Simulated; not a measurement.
# Cs2S3 polymorphs, one row open

Level of theory: DFT PBE, scalar-relativistic, plane waves, PAW. All cells share a 420 eV cutoff and Γ-centred k meshes spaced at most about 0.3 Å⁻¹ (about 0.25 or finer for metals, 2π included). No spin polarisation.

These are static total energies at zero pressure. Rows are sorted by volume; energies count from the lowest form computed. Coordination counts S atoms around Cs (those within 1.25 times the shortest such distance or 1.15 times the sum of covalent radii; a plus sign parts nearer from farther groups; a slash parts the counts of unlike sites). The table shows 5 of 8 forms computed.

```tsv
row	form	source	atoms	coordination	V (Å³/atom)	gap on mesh (eV)	ΔE (meV/atom)
1	R-3m	invented	5	Cs 3+6	34.3	0	510
2	P-3m1	invented	5	Cs 3+1+3	35.7	0	535
3	Cmc2_1	COD	10	Cs 7/7+1	36.9	1.37	0
4	Cm	invented	5	Cs 7/6+2	38.1	1.24	38
5	Im-3m	invented	10	Cs 6	42.4	0	?
```

The cell of row 5:

```cif
data_structure
_symmetry_space_group_name_H-M 'Im-3m'
_symmetry_Int_Tables_number 229
_cell_length_a 9.4680
_cell_length_b 9.4680
_cell_length_c 9.4680
_cell_angle_alpha 90.000
_cell_angle_beta 90.000
_cell_angle_gamma 90.000
_cell_volume 848.73
loop_
_atom_site_label
_atom_site_type_symbol
_atom_site_symmetry_multiplicity
_atom_site_Wyckoff_symbol
_atom_site_fract_x
_atom_site_fract_y
_atom_site_fract_z
_atom_site_occupancy
Cs1 Cs 8 c 0.25000 0.25000 0.75000 1
S1 S 12 e 0.00000 0.00000 0.60809 1
```

Question: Estimate the missing energy, and say where the row ranks.

Answer: 151 meV/atom, which puts it above row 4 and below row 1. Counting S atoms around Cs, row 5 has Cs 6 and the lowest form (row 3) has Cs 7/7+1. Row 5 holds S–S pairs (shortest 2.05 Å); the lowest form (row 3) holds S–S units of three or more atoms (shortest 2.10 Å).

The lowest form is a structure that the Crystallography Open Database (COD) lists.

Kohn–Sham gaps at this level usually fall short of measured ones. A magnetic state wasn't ruled out in cells without spin, among them Im-3m, R-3m, P-3m1. Cells relaxed within their symmetry can be saddle points. Some types were kept out of the candidates beforehand, so the set may lack a known form.
